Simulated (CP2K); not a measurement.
SrC2: single point with PBE

The system is SrC2.

```xyz
3
Lattice="3.7108 0.0000 0.0000 0.2954 3.6990 0.0000 0.2954 0.2727 3.6889" Properties=species:S:1:pos:R:3 pbc="T T T"
Sr    0.0000    0.0000    0.0000
C     1.7569    1.6222    1.5067
C     2.5446    2.3495    2.1822
```

The cell comes from a database or a generator and needn't be the stable form of this composition.

```json
{"Program": "CP2K 2026.2", "Task": "single point", "Functional": "PBE", "Potentials or basis": "POTENTIAL_UZH Sr GTH-PBE-q10, C GTH-PBE-q4; TZVP-MOLOPT-PBE-GTH basis", "Density cutoff": "8163 eV", "k mesh": "7 × 7 × 7", "Occupations": "fermi-dirac, width 0.05 eV", "Spin": "no spin polarisation"}
```

```
Pressure               : 0.7 GPa
Largest force          : 0.025 eV/Å
Band gap on the k mesh : 1.79 eV, indirect (least direct gap 2.53 eV)
Mulliken charges       : Sr +1.16; C -0.58 e
Hirshfeld charges      : Sr +0.40; C -0.20 e
```

Forces on the atoms (eV/Å):
```
Sr   0.000  0.000  0.000
C   -0.015 -0.014 -0.013
C    0.015  0.014  0.013
```

Stress tensor (GPa, compression positive):
```
0.74 0.25 0.23
0.25 0.70 0.22
0.23 0.22 0.67
```

Levels at points of the mesh, in eV from the valence-band top:
```
           k point  band 5  band 6  band 7  band 8  band 9  band 10  band 11  band 12  band 13  band 14
(0.00, 0.00, 0.00)  -12.85   -2.49   -2.41   -0.74   -0.74     1.79     1.79     6.31     6.31     7.19
```

Wall time 61 s on 1 thread of Arm Neoverse N1 (shared host), peak memory 0.33 GiB.

Caveat: Mulliken charges move with the basis; an odd mesh through Γ misses points on the zone boundary, where band edges often lie; the basis of atomic orbitals isn't converged, which shifts pressures, moduli and gaps.
